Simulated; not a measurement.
## IrW: all-electron results

```
CELL_PARAMETERS angstrom
4.46947 0.00000 0.00000
0.00000 2.77296 0.00000
0.00000 0.00000 4.82512
ATOMIC_POSITIONS crystal
Ir 0.25000 0.50000 0.32243
Ir 0.75000 0.50000 0.67757
W 0.25000 0.00000 0.82738
W 0.75000 0.00000 0.17262
```

Atoms are numbered in the order listed.

The cell is the one relaxed in the Materials Project (mp-30744), not relaxed further here; entries there can be hypothetical.

Spin–orbit coupling is left out, though it moves levels of the heavy atoms by tenths of an eV or more.

All numbers are computed: DFT, r2SCAN, all-electron LAPW, scalar-relativistic; DFT, r2SCAN, PAW with the program's default frozen-core files, scalar-relativistic.

For LAPW: a Γ-centred 8×13×8 k mesh, Fermi–Dirac smearing of 0.08 eV, basis error target 1 meV/atom, no spin polarisation. PAW takes a cutoff of 500 eV at this cell (files made with PBE, cores remade for this functional). The runs share mesh, smearing and spin set-up. Values come from LAPW unless marked.

* Pressure at this cell: -1.61 GPa
* Band gap: none: bands cross the Fermi level, a metal
* Stress xx, yy, zz (compression positive): -2.21, -2.03, -0.58 GPa
* Largest force: 0.047 eV/Å on Ir1
* Density of states at the Fermi level (0.2 eV bin): 2.44 states/eV per cell
* Löwdin charges (with 0.65 e of the cell spilling out of the atomic basis, so their sizes and signs hang on that basis): Ir1 0.22, W3 0.10 e
* Bader charges (from the PAW run): Ir1 -0.92, W3 +0.92 e
* Volume per atom: 14.95 Å³

Of two timed runs behind this (inputs of 4 atoms), the shorter took 86 s of wall time and the longer 8.3 min, on one thread (processor not recorded). The program was a development build.
